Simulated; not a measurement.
# Density of states of CuO

```
CELL_PARAMETERS angstrom
2.34185 -1.71130 0.00000
2.34185 1.71130 0.00000
-0.85003 0.00000 5.05787
ATOMIC_POSITIONS crystal
Cu 0.00000 0.50000 0.00000
Cu 0.50000 0.00000 0.50000
O 0.58160 0.41840 0.25000
O 0.41840 0.58160 0.75000
```

The geometry is COD entry 9014580, unchecked; take it as a test cell.

Method: DFT, PBE, all-electron LAPW, scalar-relativistic.

Numerical set-up: a Γ-centred 15×15×8 k mesh, Fermi–Dirac smearing of 0.05 eV, basis error target 1 meV/atom, no spin polarisation.

States per eV and cell, averaged over 0.4 eV, from -8.2 to 6.8 eV, with energies (bin centres) from the Fermi level; empty bins are left out. The partial columns, the largest 4 alone, are projections on Löwdin-orthogonalised atomic shells (those that the program's projection atoms carry: the occupied ones and, for some elements, an empty d or f shell; other empty shells have no column), summed over atoms of an element. Weights on diffuse s and p shells depend on that basis and aren't pure angular character.

```json
{"E (eV)": "-8.1", "total": "0.10", "Cu 3d": "0.02", "O 2p": "0.07", "Cu 4s": "0.02", "O 2s": "0.00"}
{"E (eV)": "-7.7", "total": "0.35", "Cu 3d": "0.06", "O 2p": "0.23", "Cu 4s": "0.05", "O 2s": "0.00"}
{"E (eV)": "-7.3", "total": "1.68", "Cu 3d": "0.31", "O 2p": "1.13", "Cu 4s": "0.22", "O 2s": "0.01"}
{"E (eV)": "-6.9", "total": "2.78", "Cu 3d": "0.55", "O 2p": "1.88", "Cu 4s": "0.29", "O 2s": "0.03"}
{"E (eV)": "-6.5", "total": "2.73", "Cu 3d": "0.54", "O 2p": "1.91", "Cu 4s": "0.22", "O 2s": "0.03"}
{"E (eV)": "-6.1", "total": "2.57", "Cu 3d": "0.62", "O 2p": "1.74", "Cu 4s": "0.13", "O 2s": "0.03"}
{"E (eV)": "-5.7", "total": "4.79", "Cu 3d": "1.65", "O 2p": "2.99", "Cu 4s": "0.08", "O 2s": "0.02"}
{"E (eV)": "-5.3", "total": "5.27", "Cu 3d": "2.07", "O 2p": "3.07", "Cu 4s": "0.06", "O 2s": "0.02"}
{"E (eV)": "-4.9", "total": "2.47", "Cu 3d": "0.73", "O 2p": "1.65", "Cu 4s": "0.04", "O 2s": "0.02"}
{"E (eV)": "-4.5", "total": "2.96", "Cu 3d": "0.93", "O 2p": "1.94", "Cu 4s": "0.03", "O 2s": "0.03"}
{"E (eV)": "-4.1", "total": "2.81", "Cu 3d": "1.00", "O 2p": "1.73", "Cu 4s": "0.04", "O 2s": "0.02"}
{"E (eV)": "-3.7", "total": "1.34", "Cu 3d": "0.50", "O 2p": "0.80", "Cu 4s": "0.02", "O 2s": "0.00"}
{"E (eV)": "-3.3", "total": "0.19", "Cu 3d": "0.09", "O 2p": "0.09", "Cu 4s": "0.00", "O 2s": "0.00"}
{"E (eV)": "-2.9", "total": "4.39", "Cu 3d": "4.03", "O 2p": "0.25", "Cu 4s": "0.08", "O 2s": "0.01"}
{"E (eV)": "-2.5", "total": "12.45", "Cu 3d": "11.80", "O 2p": "0.49", "Cu 4s": "0.08", "O 2s": "0.05"}
{"E (eV)": "-2.1", "total": "11.41", "Cu 3d": "10.03", "O 2p": "1.12", "Cu 4s": "0.16", "O 2s": "0.05"}
{"E (eV)": "-1.7", "total": "9.17", "Cu 3d": "6.89", "O 2p": "1.86", "Cu 4s": "0.29", "O 2s": "0.05"}
{"E (eV)": "-1.3", "total": "2.60", "Cu 3d": "1.91", "O 2p": "0.55", "Cu 4s": "0.09", "O 2s": "0.03"}
{"E (eV)": "-0.9", "total": "1.20", "Cu 3d": "0.79", "O 2p": "0.31", "Cu 4s": "0.03", "O 2s": "0.05"}
{"E (eV)": "-0.5", "total": "2.16", "Cu 3d": "1.30", "O 2p": "0.70", "Cu 4s": "0.04", "O 2s": "0.08"}
{"E (eV)": "-0.1", "total": "2.16", "Cu 3d": "1.18", "O 2p": "0.86", "Cu 4s": "0.02", "O 2s": "0.06"}
{"E (eV)": "0.3", "total": "2.75", "Cu 3d": "1.37", "O 2p": "1.29", "Cu 4s": "0.01", "O 2s": "0.03"}
{"E (eV)": "0.7", "total": "1.64", "Cu 3d": "0.78", "O 2p": "0.82", "Cu 4s": "0.01", "O 2s": "0.01"}
{"E (eV)": "1.1", "total": "0.05", "Cu 3d": "0.02", "O 2p": "0.03", "Cu 4s": "0.00", "O 2s": "0.00"}
{"E (eV)": "1.9", "total": "0.03", "Cu 3d": "0.00", "O 2p": "0.00", "Cu 4s": "0.01", "O 2s": "0.01"}
{"E (eV)": "2.3", "total": "0.08", "Cu 3d": "0.01", "O 2p": "0.01", "Cu 4s": "0.04", "O 2s": "0.02"}
{"E (eV)": "2.7", "total": "0.12", "Cu 3d": "0.01", "O 2p": "0.02", "Cu 4s": "0.06", "O 2s": "0.03"}
{"E (eV)": "3.1", "total": "0.17", "Cu 3d": "0.02", "O 2p": "0.03", "Cu 4s": "0.08", "O 2s": "0.04"}
{"E (eV)": "3.5", "total": "0.26", "Cu 3d": "0.02", "O 2p": "0.05", "Cu 4s": "0.12", "O 2s": "0.04"}
{"E (eV)": "3.9", "total": "0.42", "Cu 3d": "0.02", "O 2p": "0.07", "Cu 4s": "0.17", "O 2s": "0.05"}
{"E (eV)": "4.3", "total": "0.64", "Cu 3d": "0.03", "O 2p": "0.11", "Cu 4s": "0.27", "O 2s": "0.06"}
{"E (eV)": "4.7", "total": "0.98", "Cu 3d": "0.03", "O 2p": "0.15", "Cu 4s": "0.38", "O 2s": "0.07"}
{"E (eV)": "5.1", "total": "1.79", "Cu 3d": "0.04", "O 2p": "0.20", "Cu 4s": "0.51", "O 2s": "0.06"}
{"E (eV)": "5.5", "total": "1.21", "Cu 3d": "0.03", "O 2p": "0.16", "Cu 4s": "0.43", "O 2s": "0.03"}
{"E (eV)": "5.9", "total": "1.49", "Cu 3d": "0.03", "O 2p": "0.22", "Cu 4s": "0.74", "O 2s": "0.03"}
{"E (eV)": "6.3", "total": "2.10", "Cu 3d": "0.04", "O 2p": "0.30", "Cu 4s": "1.11", "O 2s": "0.03"}
{"E (eV)": "6.7", "total": "0.57", "Cu 3d": "0.01", "O 2p": "0.06", "Cu 4s": "0.27", "O 2s": "0.00"}
```

Task: Where is the centre of the filled Cu 3d states between -14 eV and the top of the filled states?

Result: -2.68 eV from the Fermi level.

Timing: the run behind this (4 atoms in its input) took 4.8 min of wall time on one thread (processor not recorded). The program was a development build.
